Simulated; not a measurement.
Runs of the program on MgSe. It takes space group Fm-3m (No. 225, cubic). Conventional cell: a = 5.451 Å, b = 5.451 Å, c = 5.451 Å, α = 90.00°, β = 90.00°, γ = 90.00°. Around Se (site symmetry m-3m) lie 6 Mg at 2.73 Å. Mg (site symmetry m-3m) is surrounded by 6 Se at 2.73 Å.

| task | level | cell | cutoff (eV) | points for each segment of the path | gap on the mesh (eV) | pressure (GPa) | relaxed volume (Å³/atom) |
| --- | --- | --- | --- | --- | --- | --- | --- |
| band structure | BLYP | as given | 420 | 14 | 1.88 | (b) | - |
| band structure | r2SCAN | as given | 500 | 14 | (a) | 0.8 | - |
| relaxation of cell and atoms | PBEsol | relaxed | 420 | - | 1.77 | 0.0 | 20.25 |
| relaxation of cell and atoms | LDA | relaxed | 420 | - | 1.72 | 0.0 | 19.60 |
| relaxation of cell and atoms | RPBE | relaxed | 420 | - | 1.86 | 0.0 | 21.52 |

Alike in all rows: potentials or basis built-in PAW; no spin polarisation; k mesh 8 × 8 × 8; smearing fermi-dirac 0.05 eV.

Question: Fill in the values left out.

Answer: (a) 2.50; (b) 4.5.

Caveats: the PAW data sets come from PBE, with cores solved anew for the run's functional, which leaves a small shift of forces and pressure; the plane-wave basis is chosen anew once the cell has moved, so the energies of steps on either side of that aren't comparable (some runs).

A k mesh can miss the band edges, and the runs leave out spin-orbit coupling on Se.

Wall times with 2 atoms in the input: PBEsol cell relaxation, 1.9 s; BLYP band structure, 2.5 s; LDA cell relaxation, 3.8 s; RPBE cell relaxation, 4.2 s; r2SCAN band structure, 4.8 s. They ran on 2 threads of Arm Neoverse V1. The times give a sense of scale, and aren't a controlled comparison. The hosts were shared, so the times are rough. The program was a development build.
